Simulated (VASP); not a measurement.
MgSc2Se4:

```
Mg Sc Se
1.0
     0.00000    5.59119    5.59119
     5.59119    0.00000    5.59119
     5.59119    5.59119    0.00000
Mg Sc Se
2 4 8
Direct
  0.25000 0.25000 0.25000
  0.00000 0.00000 0.00000
  0.12500 0.62500 0.62500
  0.62500 0.12500 0.62500
  0.62500 0.62500 0.12500
  0.62500 0.62500 0.62500
  0.85301 0.38233 0.38233
  0.38233 0.85301 0.38233
  0.38233 0.38233 0.85301
  0.38233 0.38233 0.38233
  0.39699 0.86767 0.86767
  0.86767 0.39699 0.86767
  0.86767 0.86767 0.39699
  0.86767 0.86767 0.86767
```

The cell comes from a database or a generator and needn't be the stable form of this composition.

```yaml
Program: VASP 6.6.1
Task: relaxation of cell and atoms
Functional: PBEsol
Potentials_or_basis: VASP PAW PBE potentials, release 64 (Mg, Sc_sv, Se)
Cutoff: 600 eV
k_mesh: 4 × 4 × 4
Occupations: gaussian, width 0.03 eV
Spin: no spin polarisation
```

At the start: pressure -1.6 GPa; volume 24.97 Å³/atom.

Where does the relaxation end?

Over 6 steps the energy falls by 3.3 meV/atom and the volume is 24.43 Å³/atom (-2.2 %); space group Fd-3m (No. 227, to 0.05 Å).

Step by step:
| step | energy change (eV) | largest force (eV/Å) | pressure (GPa) | volume (Å³) |
| --- | --- | --- | --- | --- |
| 1 | 0.0000 | 0.2025 | -1.55 | 349.58 |
| 2 | -0.0348 | 0.0492 | 0.87 | 337.47 |
| 3 | -0.0459 | 0.0367 | 0.04 | 341.39 |
| 4 | -0.0459 | 0.0403 | 0.01 | 341.55 |
| 5 | -0.0463 | 0.0210 | -0.01 | 341.76 |
| 6 | -0.0464 | 0.0035 | -0.03 | 341.96 |

Final structure:
```
CELL_PARAMETERS angstrom
0.00000 5.55029 5.55029
5.55029 0.00000 5.55029
5.55029 5.55029 0.00000
ATOMIC_POSITIONS crystal
Mg 0.25000 0.25000 0.25000
Mg 0.00000 0.00000 0.00000
Sc 0.12500 0.62500 0.62500
Sc 0.62500 0.12500 0.62500
Sc 0.62500 0.62500 0.12500
Sc 0.62500 0.62500 0.62500
Se 0.85151 0.38283 0.38283
Se 0.38283 0.85151 0.38283
Se 0.38283 0.38283 0.85151
Se 0.38283 0.38283 0.38283
Se 0.39849 0.86717 0.86717
Se 0.86717 0.39849 0.86717
Se 0.86717 0.86717 0.39849
Se 0.86717 0.86717 0.86717
```

Caveat: the PAW data sets were made with another functional, which shifts forces and pressure a little.

The PBEsol cell relaxation behind this (14 atoms in its input) took 9.1 min of wall time on 4 MPI ranks of Intel Xeon Platinum 8488C (Sapphire Rapids). The command was `mpirun -np 4 vasp_std > vasp.out`. The host was shared with other jobs, which can slow a run.
